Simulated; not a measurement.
The system is NbC (Niobocarbide).

```
CELL_PARAMETERS angstrom
0.00000 2.23455 2.23455
2.23455 0.00000 2.23455
2.23455 2.23455 0.00000
ATOMIC_POSITIONS crystal
Nb 0.00000 0.00000 0.00000
C 0.50000 0.50000 0.50000
```

Base run:

- Program: an electronic-structure code
- Functional: PBEsol
- Potentials or basis: all-electron LAPW, scalar-relativistic
- Cutoff: 288 eV (chosen from the basis error)
- Basis error allowed: 0.001 eV/atom
- k mesh: 10 × 10 × 10
- Occupations: fermi-dirac, width 0.05 eV
- Spin: no spin polarisation
- Hubbard terms: Nb d U = 2 eV

Its results: band gap on the k mesh none (metal or under the smearing width); pressure -3.2 GPa.

Question: The run is repeated on the same cell with these changes: hubbard terms from Nb d U = 2 eV to Nb d U = 6 eV. What comes out?

Answer: Band gap on the k mesh none (metal or under the smearing width); pressure -0.9 GPa.

Caveats: U is the effective U less J, on atomic orbitals that reach past the spheres; U without spin polarisation on a metal has little footing; the U is typed as a test and isn't derived for this compound.

Timing: of two timed runs behind this (inputs of 2 atoms), the shorter needed 7.6 s of wall time and the longer 9.9 s, on one thread of Intel Xeon Platinum 8488C (Sapphire Rapids). The hosts were shared, and the program was a development build.
